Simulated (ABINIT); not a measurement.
# Nb (Im-3m) in ABINIT: a series of runs

Aim: see how the results for Nb move with the level of theory and the settings. Levels: PBE, LDA. Tasks: band structure, equation of state.

Program: ABINIT 10.8.3 (patched build). These are calculated values, not measurements. Logs are shortened: lines on timing, memory, paths and dates and some standing lists are left out, and cuts for length are marked. The log counts tension as positive stress, the text compression.

## Step 1: The structure

Symmetry: Im-3m, No. 229, cubic system. Conventional cell: a = 3.328 Å, b = 3.328 Å, c = 3.328 Å, α = 90.00°, β = 90.00°, γ = 90.00°. Around Nb (site symmetry m-3m) lie 8 Nb at 2.88 Å.

## Step 2: Band structure, PBE

Contents of run.abi:

```
# Datasets: ground state, then fixed potential
ndtset 2

# Pseudopotentials
pp_dirpath "./"
pseudos "Nb.upf"

# Structure
acell 3*1.0
rprim
    -3.1444097851     3.1444097851     3.1444097851
     3.1444097851    -3.1444097851     3.1444097851
     3.1444097851     3.1444097851    -3.1444097851
ntypat 1
znucl 41
natom 1
typat 1
xred
     0.0000000000     0.0000000000     0.0000000000

# Plane-wave basis
ecut 41.0

# Exchange and correlation
ixc 11

# Bands and occupations
occopt 3
tsmear 0.05 eV

# SCF cycle
nstep 100

# Output
iomode 3
prtwf 0
prteig 0
prtebands 0
enunit 1
prtden1 1

# Dataset 1
kptopt1 1
ngkpt1 11 11 11
nshiftk1 1
shiftk1 0.0 0.0 0.0
nband1 11
tolvrs1 1.0e-10

# Dataset 2: bands along G-H-N-G-P-H
iscf2 -2
getden2 1
nband2 17
nbdbuf2 4
tolwfr2 1.0e-11
kptopt2 -5
ndivsm2 5
prteig2 1
kptbounds2
     0.0000000000     0.0000000000     0.0000000000
     0.5000000000    -0.5000000000     0.5000000000
     0.0000000000     0.0000000000     0.5000000000
     0.0000000000     0.0000000000     0.0000000000
     0.2500000000     0.2500000000     0.2500000000
     0.5000000000    -0.5000000000     0.5000000000
```

Potentials or basis: PseudoDojo NC SR PBE v0.4.1 standard.

Launch:

```
> abinit run.abi > log 2>&1
```

run.abo:

```text
.Version 10.8.3 of ABINIT
 DATASET    1 : space group Im -3 m (#229); Bravais cI (body-center cubic)
================================================================================
 Values of the parameters that define the memory need for DATASET  1.
     intxc =       0    ionmov =       0      iscf =       7    lmnmax =       6
     lnmax =       6     mgfft =      32  mpssoang =       3    mqgrid =    3001
     natom =       1  nloc_mem =       1    nspden =       1   nspinor =       1
    nsppol =       1      nsym =      48    n1xccc =    2501    ntypat =       1
    occopt =       3   xclevel =       2
       mpw =        1573          nfft =       32768          nkpt =          56
================================================================================
================================================================================

 DATASET    2 : space group Im -3 m (#229); Bravais cI (body-center cubic)
================================================================================
 Values of the parameters that define the memory need for DATASET  2.
     intxc =       0    ionmov =       0      iscf =      -2    lmnmax =       6
     lnmax =       6     mgfft =      32  mpssoang =       3    mqgrid =    3001
     natom =       1  nloc_mem =       1    nspden =       1   nspinor =       1
    nsppol =       1      nsym =      48    n1xccc =    2501    ntypat =       1
    occopt =       3   xclevel =       2
       mpw =        1572          nfft =       32768          nkpt =          30
================================================================================
================================================================================

--------------------------------------------------------------------------------
------------- Echo of variables that govern the present computation ------------
--------------------------------------------------------------------------------
 -outvars: echo values of preprocessed input variables --------
            acell      1.0000000000E+00  1.0000000000E+00  1.0000000000E+00 Bohr
              amu      9.29063800E+01
             ecut      4.10000000E+01 Hartree
           enunit           1
           getden1          0
           getden2          1
             iscf1          7
             iscf2         -2
                       outvar_i_n : Printing only first  50 k-points.
              ixc          11
           jdtset        1    2
                       outvar_i_n : Printing only first  50 k-points.
           kptopt1          1
           kptopt2         -5
         kptrlatt       11    0    0      0   11    0      0    0   11
          kptrlen1     5.99090526E+01
          kptrlen2     3.00000000E+01
            natom           1
            nband1         11
            nband2         17
           nbdbuf1          0
           nbdbuf2          4
           ndtset           2
           ndivsm1          0
           ndivsm2          5
            ngfft          32      32      32
             nkpt1         56
             nkpt2         30
            nstep         100
             nsym          48
           ntypat           1
                       prtocc : prtvol=0, do not print more k-points.
           occopt           3
        prtebands           0
           prteig1          0
           prteig2          1
            prtwf           0
            rprim     -3.1444097851E+00  3.1444097851E+00  3.1444097851E+00
                       3.1444097851E+00 -3.1444097851E+00  3.1444097851E+00
                       3.1444097851E+00  3.1444097851E+00 -3.1444097851E+00
           shiftk1     0.00000000E+00  0.00000000E+00  0.00000000E+00
           shiftk2     5.00000000E-01  5.00000000E-01  5.00000000E-01
          spgroup         229
           tolvrs1     1.00000000E-10
           tolvrs2     0.00000000E+00
           tolwfr1     0.00000000E+00
           tolwfr2     1.00000000E-11
           tsmear      1.83746611E-03 Hartree
            typat      1
                       outvars : Printing only first  50 k-points.
            znucl       41.00000

[... 161 lines left out ...]

 Exchange-correlation functional for the present dataset will be:
  GGA: Perdew-Burke-Ernzerhof functional - ixc=11
  J.P.Perdew, K.Burke, M.Ernzerhof, PRL 77, 3865 (1996)

 Real(R)+Recip(G) space primitive vectors, cartesian coordinates (Bohr,Bohr^-1):
 R(1)= -3.1444098  3.1444098  3.1444098  G(1)=  0.0000000  0.1590124  0.1590124
 R(2)=  3.1444098 -3.1444098  3.1444098  G(2)=  0.1590124  0.0000000  0.1590124
 R(3)=  3.1444098  3.1444098 -3.1444098  G(3)=  0.1590124  0.1590124  0.0000000
 Unit cell volume ucvol=  1.2435905E+02 bohr^3
 Angles (23,13,12)=  1.09471221E+02  1.09471221E+02  1.09471221E+02 degrees

 getcut: wavevector=  0.0000  0.0000  0.0000  ngfft=  32  32  32
         ecut(hartree)=     41.000   => boxcut(ratio)=   2.04041
--------------------------------------------------------------------------------

================================================================================
 Non-SCF case, kpt    1 (  0.00000  0.00000  0.00000), residuals and eigenvalues=
  6.25E-12  2.29E-12  6.35E-12  2.91E-12  2.27E-12  3.96E-12  1.37E-12  1.88E-12
  9.46E-12  5.83E-12  8.51E-12  1.62E-12  5.18E-12  1.31E-08  3.82E-07  5.86E-08
  4.38E-07
 -1.4814E+00 -5.7598E-01 -5.7598E-01 -5.7598E-01  3.0165E-01  5.3080E-01
  5.3080E-01  5.3080E-01  6.3482E-01  6.3482E-01  1.0403E+00  1.0403E+00
  1.0403E+00  1.4249E+00  1.4249E+00  1.5300E+00  1.5300E+00
 Non-SCF case, kpt    2 (  0.07143 -0.07143  0.07143), residuals and eigenvalues=
  3.89E-12  6.88E-12  1.43E-12  2.33E-12  1.32E-12  2.27E-12  3.08E-12  9.46E-12
  7.54E-12  8.33E-12  9.50E-12  1.24E-12  8.64E-12  3.49E-11  2.15E-08  2.02E-08
  1.04E-05
 -1.4806E+00 -5.7935E-01 -5.7749E-01 -5.7749E-01  3.1652E-01  5.2944E-01
  5.2944E-01  5.3759E-01  6.1327E-01  6.4230E-01  1.0600E+00  1.0659E+00
  1.0659E+00  1.2993E+00  1.4505E+00  1.5119E+00  1.5119E+00
[... 182 lines left out ...]
 Non-SCF case, kpt   29 (  0.45833 -0.37500  0.45833), residuals and eigenvalues=
  2.01E-12  2.25E-12  2.52E-12  1.52E-12  2.35E-12  3.44E-12  6.80E-12  6.09E-12
  3.57E-12  9.51E-12  8.52E-12  3.49E-12  3.80E-12  3.15E-11  1.94E-10  9.12E-11
  2.20E-05
 -1.4679E+00 -6.0827E-01 -6.0827E-01 -6.0389E-01  3.9568E-01  3.9568E-01
  6.4675E-01  7.0076E-01  7.0076E-01  8.6590E-01  8.6590E-01  8.8088E-01
  1.2279E+00  1.2428E+00  1.2428E+00  1.3493E+00  1.6761E+00
 Non-SCF case, kpt   30 (  0.50000 -0.50000  0.50000), residuals and eigenvalues=
  6.28E-12  5.18E-12  4.86E-12  5.19E-12  7.92E-13  2.14E-12  3.12E-12  4.71E-12
  3.63E-12  8.84E-12  1.93E-12  2.26E-12  2.89E-12  6.92E-11  1.00E-09  1.04E-10
  2.51E-06
 -1.4673E+00 -6.0783E-01 -6.0783E-01 -6.0783E-01  3.8511E-01  3.8511E-01
  7.1741E-01  7.1741E-01  7.1741E-01  8.4446E-01  8.4446E-01  8.4446E-01
  1.1853E+00  1.2588E+00  1.2588E+00  1.3271E+00  1.7551E+00

--- !ResultsGS
iteration_state: {dtset: 2, }
comment   : Summary of ground state results
lattice_vectors:
- [ -3.1444098,   3.1444098,   3.1444098, ]
- [  3.1444098,  -3.1444098,   3.1444098, ]
- [  3.1444098,   3.1444098,  -3.1444098, ]
lattice_lengths: [   5.44628,    5.44628,    5.44628, ]
lattice_angles: [109.471, 109.471, 109.471, ] # degrees, (23, 13, 12)
lattice_volume:   1.2435905E+02
convergence: {deltae:  0.000E+00, res2:  0.000E+00, residm:  9.897E-12, diffor:  0.000E+00, }
etotal    :  -6.22859498E+01
entropy   :   0.00000000E+00
fermie    :   5.16036642E-01
cartesian_stress_tensor: null
pressure_GPa: null
xred      :
- [  0.0000E+00,   0.0000E+00,   0.0000E+00, Nb]
cartesian_forces: null
force_length_stats: {min: null, max: null, mean: null, }
...

 Integrated electronic density in atomic spheres:
 ------------------------------------------------
 Atom  Sphere_radius  Integrated_density
    1        2.00000          9.42228892
================================================================================

 ----iterations are completed or convergence reached----

 Mean square residual over all n,k,spin=   43.516E-13; max=  98.965E-13
 reduced coordinates (array xred) for    1 atoms
       0.000000000000      0.000000000000      0.000000000000

 cartesian coordinates (angstrom) at end:
    1      0.00000000000000     0.00000000000000     0.00000000000000
 length scales=  1.000000000000  1.000000000000  1.000000000000 bohr
              =  0.529177210544  0.529177210544  0.529177210544 angstroms
 Eigenvalues (   eV  ) for nkpt=  30  k points:
 kpt#   1, nband= 17, wtk=  1.00000, kpt=  0.0000  0.0000  0.0000 (reduced coord)
 -40.31110  -15.67313  -15.67313  -15.67313    8.20821   14.44390   14.44390   14.44390
  17.27423   17.27423   28.30909   28.30909   28.30909   38.77481   38.77481   41.63436
  41.63436
 kpt#   2, nband= 17, wtk=  1.00000, kpt=  0.0714 -0.0714  0.0714 (reduced coord)
 -40.28945  -15.76493  -15.71436  -15.71436    8.61283   14.40688   14.40688   14.62854
  16.68804   17.47801   28.84392   29.00413   29.00413   35.35704   39.46941   41.14101
  41.14118
 kpt#   3, nband= 17, wtk=  1.00000, kpt=  0.1429 -0.1429  0.1429 (reduced coord)
 -40.23018  -15.99174  -15.83107  -15.83107    9.69560   14.41963   14.41963   15.16932
  15.32668   17.98717   30.02741   30.83673   30.83673   31.38139   39.24920   39.24920
  41.54574
 kpt#   4, nband= 17, wtk=  1.00000, kpt=  0.2143 -0.2143  0.2143 (reduced coord)
 -40.14829  -16.24615  -16.00242  -16.00242   11.04206   13.78626   14.71484   14.71484
  16.02251   18.48442   28.94468   31.29764   32.48394   32.48394   37.37603   37.37603
  42.60134
 kpt#   5, nband= 17, wtk=  1.00000, kpt=  0.2857 -0.2857  0.2857 (reduced coord)
[... 89 lines left out ...]
  17.77954   24.33391   24.98846   24.98846   32.96995   32.96995   33.92503   41.67594
  43.29707
 kpt#  28, nband= 17, wtk=  1.00000, kpt=  0.4167 -0.2500  0.4167 (reduced coord)
 -39.98344  -16.57577  -16.57577  -16.17171   11.54524   11.54524   14.86095   18.30126
  18.30126   24.47360   24.54904   24.54904   33.02339   33.02339   35.29971   38.85214
  42.52538
 kpt#  29, nband= 17, wtk=  1.00000, kpt=  0.4583 -0.3750  0.4583 (reduced coord)
 -39.94424  -16.55174  -16.55174  -16.43276   10.76689   10.76689   17.59890   19.06852
  19.06852   23.56242   23.56242   23.96985   33.41230   33.81727   33.81727   36.71596
  45.60845
 kpt#  30, nband= 17, wtk=  1.00000, kpt=  0.5000 -0.5000  0.5000 (reduced coord)
 -39.92851  -16.53992  -16.53992  -16.53992   10.47940   10.47940   19.52179   19.52179
  19.52179   22.97890   22.97890   22.97890   32.25371   34.25431   34.25431   36.11202
  47.75810

== END DATASET(S) ==============================================================
================================================================================

 -outvars: echo values of variables after computation  --------
            acell      1.0000000000E+00  1.0000000000E+00  1.0000000000E+00 Bohr
           etotal1    -6.2285949809E+01
            fcart1    -0.0000000000E+00 -0.0000000000E+00 -0.0000000000E+00
            rprim     -3.1444097851E+00  3.1444097851E+00  3.1444097851E+00
                       3.1444097851E+00 -3.1444097851E+00  3.1444097851E+00
                       3.1444097851E+00  3.1444097851E+00 -3.1444097851E+00
           strten1     6.4992780304E-05  6.4992780304E-05  6.4992780304E-05
                       0.0000000000E+00  0.0000000000E+00  0.0000000000E+00
 Calculation completed.
```

Wall time 16 s (1 thread of Intel Xeon 6975P-C (Granite Rapids), shared host); peak memory 0.1 GiB.

Results:

* Free energy: -1694.8870 eV
* Pressure: -1.9 GPa
* Band gap on the k mesh: none (metal or under the smearing width)
* Valence electrons inside the program's atomic spheres: Nb 9.42 (radii [1.0584] Å)

Levels at the corners of the path, in eV from the Fermi level:
```tsv
point	band 2	band 3	band 4	band 5	band 6	band 7	band 8	band 9	band 10	band 11
Γ	-29.72	-29.72	-29.72	-5.83	0.40	0.40	0.40	3.23	3.23	14.27
H	-30.58	-30.58	-30.58	-3.56	-3.56	5.48	5.48	5.48	8.94	8.94
N	-30.98	-30.12	-29.73	-3.59	-1.56	2.22	3.25	3.91	6.22	11.64
Γ	-29.72	-29.72	-29.72	-5.83	0.40	0.40	0.40	3.23	3.23	14.27
P	-30.36	-30.36	-30.36	-1.05	-1.05	-1.05	4.04	4.04	9.27	11.72
H	-30.58	-30.58	-30.58	-3.56	-3.56	5.48	5.48	5.48	8.94	8.94
```

## Step 3: Equation of state, LDA

Contents of run.abi:

```
ndtset 7
getwfk -1
scalecart1 3*0.9795861087
scalecart2 3*0.9864848297
scalecart3 3*0.9932883884
scalecart4 3*1.0000000000
scalecart5 3*1.0066227096
scalecart6 3*1.0131594038
scalecart7 3*1.0196128224

pp_dirpath "./"
pseudos "Nb.upf"

acell 3*1.0
rprim
    -3.1444097851     3.1444097851     3.1444097851
     3.1444097851    -3.1444097851     3.1444097851
     3.1444097851     3.1444097851    -3.1444097851
ntypat 1
znucl 41
natom 1
typat 1
xred
     0.0000000000     0.0000000000     0.0000000000

ecut 41.0

kptopt 1
ngkpt 11 11 11
nshiftk 1
shiftk 0.0 0.0 0.0

ixc 7

nband 11
occopt 3
tsmear 0.05 eV

nstep 100
tolvrs 1.0e-10

iomode 3
prtwf 1
prtden 0
prteig 0
prtebands 0
```

Potentials or basis: PseudoDojo NC SR LDA v0.4 stringent.

Launch:

```
> abinit run.abi > log 2>&1
```

Wall time 71 s (1 thread of Intel Xeon 6975P-C (Granite Rapids), shared host); peak memory 0.1 GiB.

The run converged. Its results:

```
Equilibrium volume : 17.21 Å³/atom (rough: see the caveat)
Bulk modulus       : 187 GPa (rough)
```

Energy against volume, from the lowest point:
```tsv
volume (Å³/atom)	energy (meV/atom)
17.322	0.00
17.691	7.16
18.060	22.45
18.428	45.22
18.797	74.83
19.165	110.66
19.534	152.14
```

Caveat: pressures at fixed basis lie under the slope of the energies; the minimum lies near or beyond the end of the volumes run.
